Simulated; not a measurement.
## Does relaxation matter for the field gradients of BaPbO3?

Start: a structure deposited in the COD, atoms as given.

Space group Imma (No. 74); a = 6.0070, b = 8.4760, c = 6.0630 Å.

| site | Wyckoff | site symmetry | x | y | z |
| --- | --- | --- | --- | --- | --- |
| Ba | 4e | mm2 | 0.5000 | 0.7500 | 0.4967 |
| Pb | 4b | 2/m.. | 0.0000 | 0.0000 | 0.5000 |
| O5 | 8g | .2. | 0.2500 | 0.9687 | 0.2500 |
| O9 | 4e | mm2 | 0.0000 | 0.2500 | 0.4453 |

One atom of each set is listed; the run and its k-mesh use a cell of 10 atoms with edges of 6.01, 6.01, 6.01 Å.

The numbers come from a DFT calculation (PBE, plane waves and PAW, scalar-relativistic, 420 eV cutoff, Γ-centred 7×7×7 k-points, Fermi–Dirac smearing 0.02 eV).

The largest force at the start is 0.27 eV/Å. Relaxing the ions at fixed cell moves them by 0.121 Å at most (atom 10, O) and 0.082 Å rms.

```csv
site,moved (Å),first shell before,first shell after,V_zz before (10²¹ V/m²),η before
Ba,0.017,12 O at 2.72–3.34 Å,5 O at 2.62–2.74 Å; also 2 O at 3.04 Å,-3.78,0.66
Pb,0.000,6 O at 2.14–2.15 Å,6 O at 2.16–2.17 Å,-1.51,0.99
O5,0.096,"2 Pb at 2.15 Å, angle 166°","2 Pb at 2.16 Å, angle 161°",12.17,0.07
O9,0.121,"2 Pb at 2.14 Å, angle 162°","2 Pb at 2.17 Å, angle 156°; also 1 Ba at 2.62 Å",12.09,0.07
```

Problem. How do the gradients change?

Solution. 

```json
{"site": "Ba", "V_zz after": "-6.86", "η after": "0.65", "change of V_zz": "-3.08"}
{"site": "Pb", "V_zz after": "-2.43", "η after": "0.31", "change of V_zz": "-0.92"}
{"site": "O5", "V_zz after": "12.27", "η after": "0.11", "change of V_zz": "+0.10"}
{"site": "O9", "V_zz after": "12.04", "η after": "0.10", "change of V_zz": "-0.05"}
```

The largest change of V_zz is on Ba, from -3.78 to -6.86. In per cent, |V_zz| changes by +81 on Ba, +60 on Pb, 0 to +1 on O (all sites that start above 0.5). Where |V_zz| stays above 0.1, η moves most on Pb, from 0.99 to 0.31.

At this cell the PBE pressure is 7 GPa, so with PBE the cell would grow if it were relaxed. Spin–orbit coupling is left out, which by the program's warning shifts gradients at and beside heavy atoms such as Pb by some per cent, and by up to a factor of two.
Before: With a gap of 0.2 eV on this mesh, the gradients can still move by some per cent as the k-mesh gets denser.
After: With a gap of 0.3 eV on this mesh, the gradients can still move by some per cent as the k-mesh gets denser.

Run times: of two timed runs behind this (inputs of 10 atoms), the shorter took 13 s of wall time and the longer 29 s, on 4 threads of Intel Xeon 6975P-C (Granite Rapids). Launch command: `dft run input.yaml --threads 4 --pin off --max-ram 8192MiB --backend cpu --events-out ev --progress --plain --runs-dir out`. The hosts were shared, and the program was a development build.
